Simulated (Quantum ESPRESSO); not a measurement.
**CuO (Tenorite) in Quantum ESPRESSO: the effect of target pressure**

The system is CuO (Tenorite).

```
Cu O
1.0
     2.34465   -1.71340    0.00000
     2.34465    1.71340    0.00000
    -0.86055    0.00000    5.05944
Cu O
2 2
Cartesian
  0.7420 -0.8457 2.5297
  1.1723 0.8457 0.0000
  1.6421 0.2841 3.8133
  2.0724 -0.2841 1.2836
```

Alike in all runs:

```yaml
Program: Quantum ESPRESSO 7.5
Task: relaxation of cell and atoms
Functional: PBEsol
Potentials_or_basis: GBRV 1.5 PBEsol
Cutoff: 871 eV
Density_cutoff: 7007 eV
k_mesh: 6 × 6 × 3
Occupations: fermi-dirac, width 0.05 eV
Spin: no spin polarisation
```

Each run relaxes the cell or the atoms first.

```tsv
target pressure	relaxed volume (Å³/atom)
0 GPa	10.67
2 GPa	10.53
5 GPa	?
10 GPa	9.62
20 GPa	8.80
30 GPa	8.36
```

Problem. What does the run with target pressure 5 GPa give?

Solution. Relaxed volume 10.34 Å³/atom.

Worked out: A parabola through the other rows of the relaxed volume, of slope -0.111 Å³/atom per GPa there, gives 10.13 Å³/atom, against the run's 10.34.

Caveats: all runs use coarse meshes; the run has no spin polarisation; the volume moved by over 15 % at a fixed basis, so the end points are rough (some runs).

Runs at the PBE level aren't shown here.

Run times: 6 timed runs behind this (PBEsol cell relaxation; inputs of 4 atoms) needed 8.7 to 14 min of wall time each (median 12 min), on 2 MPI ranks of Intel Xeon at 2.7 GHz. Launch command: `OMP_NUM_THREADS=1 mpirun -n 2 pw.x -nk 2 -in pw.in > pw.out`. The hosts were shared with other jobs.
